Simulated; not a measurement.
# CaS (Oldhamite): the effect of functional

CaS (Oldhamite):

```
Ca S
1.0
     0.00000    2.88041    2.88041
     2.88041    0.00000    2.88041
     2.88041    2.88041    0.00000
Ca S
1 1
Direct
  0.00000 0.00000 0.00000
  0.50000 0.50000 0.50000
```

The cell isn't the ideal one: volume scaled by 1.04.

Alike in all runs:

| Quantity | Value |
| --- | --- |
| Program | unnamed code |
| Task | single point |
| Potentials or basis | all-electron LAPW, scalar-relativistic |
| Cutoff | 162 eV (chosen from the basis error) |
| Basis error allowed | 0.001 eV/atom |
| k mesh | 8 × 8 × 8 |
| Occupations | fermi-dirac, width 0.05 eV |
| Spin | no spin polarisation |

```csv
functional,gap on the mesh (eV),pressure (GPa)
LDA,?,?
PBEsol,2.32,-3.6
r2SCAN,2.88,-2.0
```

Q: What does the run with functional LDA give?

A: gap on the mesh 2.23 eV; pressure -5.7 GPa.

A k mesh can miss the band edges.

Runs at the PBE level aren't shown here.

Wall time of the runs with 2 atoms in the input: LDA single point, 3.4 s; PBEsol single point, 4.5 s; r2SCAN single point, 5.6 s. They ran on one thread of AMD EPYC 7R43 (Zen 3). Each time covers all that its run computed. The hosts were shared, and the program was a development build.
